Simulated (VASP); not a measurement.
# BaTe (Fm-3m) in VASP: a series of runs, part 2 of 2

VASP 6.6.1.

### 4 Relaxation of cell and atoms, PBEsol

This run uses another cell than the first one, of 39.65 Å³/atom, 0.948 times its volume.

INCAR

```
SYSTEM = BaTe
PREC = Accurate
ENCUT = 600
EDIFF = 1E-6
ISMEAR = 0
SIGMA = 0.02
LREAL = .FALSE.
LASPH = .TRUE.
NELM = 100
ALGO = Normal
ISIF = 3
LWAVE = .FALSE.
LCHARG = .FALSE.
GGA = PS
IBRION = 2
NSW = 100
EDIFFG = -0.005
```

KPOINTS

```
regular mesh
0
G
  8 8 8
  0 0 0
```

POSCAR

```
BaTe
1.0
    0.0000000000      3.4100000000      3.4100000000
    3.4100000000      0.0000000000      3.4100000000
    3.4100000000      3.4100000000      0.0000000000
Ba Te
1 1
Direct
    0.0000000000      0.0000000000      0.0000000000
    0.5000000000      0.5000000000      0.5000000000
```

Potentials or basis: VASP PAW PBE potentials, release 64 (Ba_sv, Te).

The run is started by

```
> cat potpaw_PBE.64/Ba_sv/POTCAR potpaw_PBE.64/Te/POTCAR > POTCAR
> mpirun -np 1 vasp_std > vasp.out
```

OUTCAR:

```text
SYSTEM = BaTe
   PREC = Accurate
   ENCUT = 600
   EDIFF = 1E-6
   ISMEAR = 0
   LREAL = .FALSE.
   LASPH = .TRUE.
   NELM = 100
   ISIF = 3
   GGA = PS
   IBRION = 2
   NSW = 100
   EDIFFG = -0.005

 ion  position               nearest neighbor table
   1  0.000  0.000  0.000-   2 3.41   2 3.41   2 3.41   2 3.41   2 3.41   2 3.41
   2  0.500  0.500  0.500-   1 3.41   1 3.41   1 3.41   1 3.41   1 3.41   1 3.41

  LATTYP: Found a face centered cubic cell.
 ALAT       =     6.8200000000

  Lattice vectors:

 A1 = (   0.0000000000,   3.4100000000,   3.4100000000)
 A2 = (   3.4100000000,   0.0000000000,   3.4100000000)
 A3 = (   3.4100000000,   3.4100000000,   0.0000000000)

Analysis of symmetry for initial positions (statically):
=====================================================================
[... 271 lines left out ...]
      5      -7.3702      2.00000
      6       2.2399      2.00000
      7       2.2399      2.00000
      8       2.2399      2.00000
      9       5.0464      0.00000
     10       5.0963      0.00000
     11       5.0963      0.00000
     12       5.0963      0.00000
[... 331 lines left out ...]
 k-point    24 :      -0.3750    0.2500    0.1250
  band No.  band energies     occupation
      1     -24.6891      2.00000
      2     -10.2099      2.00000
      3      -9.9351      2.00000
      4      -9.8904      2.00000
      5      -6.7553      2.00000
      6       0.3507      2.00000
      7       1.1712      2.00000
      8       1.2001      2.00000
      9       5.8660      0.00000
     10       6.1519      0.00000
     11       7.4478      0.00000
     12       7.7046      0.00000

 [... further k-points ...]

------------------------ aborting loop because EDIFF is reached ----------------------------------------

  FORCE on cell =-STRESS in cart. coord.  units (eV):
  Direction    XX          YY          ZZ          XY          YZ          ZX
  --------------------------------------------------------------------------------------
  -------------------------------------------------------------------------------------
  Total        0.0048337      0.0048337      0.0048337      0.0000000     -0.0000000      0.0000000
  in kB        0.0915576      0.0915576      0.0915576      0.0000000     -0.0000000      0.0000000
  external PRESSURE =       0.0915576 kB  Pullay stress =       0.0000000 kB
[... 17 lines left out ...]
  FREE ENERGIE OF THE ION-ELECTRON SYSTEM (eV)
  ---------------------------------------------------
  free  energy   TOTEN  =        -9.1918104139 eV

  energy  without entropy=       -9.1918104139  energy(sigma->0) =       -9.19181041

 reached required accuracy - stopping structural energy minimisation
```

CONTCAR:

```text
BaTe
   1.00000000000000
    -0.0000000000000000    3.4840913857920608    3.4840913857920608
     3.4840913857920608   -0.0000000000000000    3.4840913857920608
     3.4840913857920608    3.4840913857920608    0.0000000000000000
  Ba              Te
     1     1
Direct
     0.0000000000000000    0.0000000000000000    0.0000000000000000
     0.5000000000000000    0.5000000000000000    0.5000000000000000

  0.00000000E+00  0.00000000E+00  0.00000000E+00
  0.00000000E+00  0.00000000E+00  0.00000000E+00
```

It took 63 s on 1 thread of Intel Xeon Platinum 8259CL at 2.50GHz (Skylake/Cascade Lake), shared host; peak memory 0.26 GiB.

Results:

```yaml
Free_energy: -9.1918 eV
Relaxed_volume: 42.29 Å³/atom
Relaxed_cell: a = 4.927 Å, b = 4.927 Å, c = 4.927 Å, α = 60.00°, β = 60.00°, γ = 60.00°
Space_group_after_relaxing_to_0.05_Å: Fm-3m (No. 225)
Energy_gained_by_relaxing: 18.5 meV/atom
Ionic_steps: 3
Pressure_after_relaxing: 0.0 GPa
Band_gap_on_the_k_mesh: 1.40 eV, indirect (least direct gap 1.79 eV)
```

Step by step:
| step | energy change (eV) | largest force (eV/Å) | pressure (GPa) | volume (Å³) |
| --- | --- | --- | --- | --- |
| 1 | 0.0000 | 0.0000 | 2.37 | 79.30 |
| 2 | -0.0339 | 0.0000 | -0.58 | 86.23 |
| 3 | -0.0369 | 0.0000 | 0.01 | 84.59 |

Final structure:
```
CELL_PARAMETERS angstrom
0.00000 3.48409 3.48409
3.48409 0.00000 3.48409
3.48409 3.48409 0.00000
ATOMIC_POSITIONS crystal
Ba 0.00000 0.00000 0.00000
Te 0.50000 0.50000 0.50000
```

Levels at points of the mesh, in eV from the valence-band top:
```tsv
k point	band 5	band 6	band 7	band 8	band 9	band 10	band 11	band 12
(0.00, 0.00, 0.00)	-9.61	0.00	0.00	0.00	2.81	2.86	2.86	2.86
(0.50, 0.00, 0.00)	-8.82	-2.32	-1.17	-1.17	4.09	4.73	4.88	4.88
(0.50, 0.50, 0.00)	-9.40	-1.16	-0.39	-0.39	1.40	4.44	4.59	5.63
```

Caveat: the PAW data sets were made with another functional, which shifts forces and pressure a little; spin-orbit coupling is left out, which moves the levels of the heavy elements. A k mesh can miss the band edges.

### 5 Single point, PBEsol ((1 0 0) slab cut from the bulk)

INCAR

```
SYSTEM = BaTe
PREC = Accurate ; ENCUT = 520
EDIFF = 1E-6 ; ISMEAR = 0
SIGMA = 0.05 ; LREAL = .FALSE.
LASPH = .TRUE. ; NELM = 100
ALGO = Fast ; ISIF = 2
LWAVE = .FALSE. ; LCHARG = .FALSE.
LDIPOL = .TRUE. ; IDIPOL = 3
DIPOL = 0.5 0.5 0.500 ; GGA = PS
NBANDS = 42
```

KPOINTS

```
regular mesh
0
G
  6 6 1
  0 0 0
```

POSCAR

```
BaTe
1.0
    4.9092972909      0.0000000000      0.0000000000
    0.0000000000      4.9092972909      0.0000000000
    0.0000000000      0.0000000000     25.4141922157
Ba Te
4 4
Direct
    0.5000000000      0.5000000000      0.2951106978
    0.0000000000      0.0000000000      0.4317035659
    0.5000000000      0.5000000000      0.5682964341
    0.0000000000      0.0000000000      0.7048893022
    0.0000000000      0.0000000000      0.2951106978
    0.5000000000      0.5000000000      0.4317035659
    0.0000000000      0.0000000000      0.5682964341
    0.5000000000      0.5000000000      0.7048893022
```

The run is started by

```
> cat potpaw_PBE.64/Ba_sv/POTCAR potpaw_PBE.64/Te/POTCAR > POTCAR
> mpirun -np 1 vasp_std > vasp.out
```

Run time: 9.8 min. Hardware: 1 thread of Intel Xeon Platinum 8259CL at 2.50GHz (Skylake/Cascade Lake), shared host; peak memory 0.77 GiB.

Results (log left out):

| Property | Result |
| --- | --- |
| Free energy | -35.8938 eV |
| Largest force | 0.205 eV/Å |
| Band gap on the k mesh | 1.46 eV, direct |

Forces in eV/Å, atoms in the order of the input:
```
Ba   0.000  0.000  0.205
Ba   0.000  0.000 -0.057
Ba   0.000  0.000  0.057
Ba   0.000  0.000 -0.205
Te   0.000  0.000 -0.101
Te   0.000  0.000 -0.115
Te   0.000  0.000  0.115
Te   0.000  0.000  0.101
```

Levels at points of the mesh, in eV from the valence-band top:
```
           k point  band 30  band 31  band 32  band 33  band 34  band 35
(0.00, 0.00, 0.00)    -0.09     0.00     0.00     1.46     1.72     2.15
(0.50, 0.00, 0.00)    -1.04    -0.77    -0.77     3.42     3.42     3.92
(0.50, 0.50, 0.00)    -0.48    -0.38    -0.38     1.71     1.71     2.56
```

Caveat: the PAW data sets were made with another functional, which shifts forces and pressure a little; spin-orbit coupling is left out, which moves the levels of the heavy elements.

### 6 Overview

```tsv
task	cell	k mesh	cutoff (eV)	smearing	dipole correction	gap on the mesh (eV)	pressure (GPa)
single point	Fm-3m, 41.83 Å³/atom	8 × 8 × 8	520	gaussian 0.05 eV	no	1.37	0.4
single point	Fm-3m, 41.83 Å³/atom	8 × 8 × 8	520	gaussian 0.02 eV	no	1.37	0.4
relaxation of cell and atoms	relaxed	8 × 8 × 8	600	gaussian 0.02 eV	no	1.40	0.0
single point	(1 0 0) slab cut from the bulk	6 × 6 × 1	520	gaussian 0.05 eV	yes	1.46	-
```

Alike in all rows: level PBEsol; potentials or basis VASP PAW PBE potentials, release 64 (Ba_sv, Te); no spin polarisation.

Caveats: the PAW data sets were made with another functional, which shifts forces and pressure a little; spin-orbit coupling is left out, which moves the levels of the heavy elements.

Absolute energies hang on the potentials; compare differences alone.
